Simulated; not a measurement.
The system is TiPd2.

```
Pd Ti
1.0
    -1.63740    1.63740    4.38823
     1.63740   -1.63740    4.38823
     1.63740    1.63740   -4.38823
Pd Ti
2 1
Cartesian
  0.0000 0.0000 3.0115
  0.0000 0.0000 5.7650
  0.0000 0.0000 0.0000
```

The cell comes from a database or a generator and needn't be the stable form of this composition.

| Property | Result |
| --- | --- |
| Program | unnamed code |
| Task | relaxation of cell and atoms |
| Functional | PBEsol |
| Potentials or basis | built-in PAW |
| Cutoff | 420 eV (not typed: the program's choice for these potentials) |
| k mesh | 11 × 11 × 11 |
| Occupations | fermi-dirac, width 0.05 eV |
| Spin | no spin polarisation |

At the start: volume 15.69 Å³/atom.

How do energy, volume and symmetry change on relaxing?

It ends after 5 steps and the volume is 14.91 Å³/atom (-4.9 %); space group I4/mmm (No. 139, to 0.05 Å).

The path:
```
step  energy change (eV)  largest force (eV/Å)  volume (Å³)
   1              0.0000                0.0787        47.06
   2             -0.0634                0.0118        44.98
   3             -0.0643                0.0004        44.70
   4             -0.0643                0.0006        44.73
   5             -0.0637                0.0004        44.73
```

Final structure:
```
Pd Ti
1.0
    -1.61419    1.61419    4.29211
     1.61419   -1.61419    4.29211
     1.61419    1.61419   -4.29211
Pd Ti
2 1
Cartesian
  0.0000 0.0000 2.9385
  0.0000 0.0000 5.6458
  0.0000 0.0000 0.0000
```

Caveat: the plane-wave basis is chosen anew once the cell has moved, so the energies of steps on either side of that aren't comparable; the PAW data sets come from PBE, with cores solved anew for the run's functional, which leaves a small shift of forces and pressure.

Run time: the PBEsol cell relaxation behind this (3 atoms in its input) took 1.8 min of wall time on 2 threads of Intel Xeon at 2.5 GHz (Skylake/Cascade Lake), with a peak memory of 0.46 GiB. Command: `dft run input.yaml --threads 2 --pin off --max-ram 5632MiB --backend cpu --events-out ev --progress --plain --runs-dir out`. The host was shared, and the program was a development build.
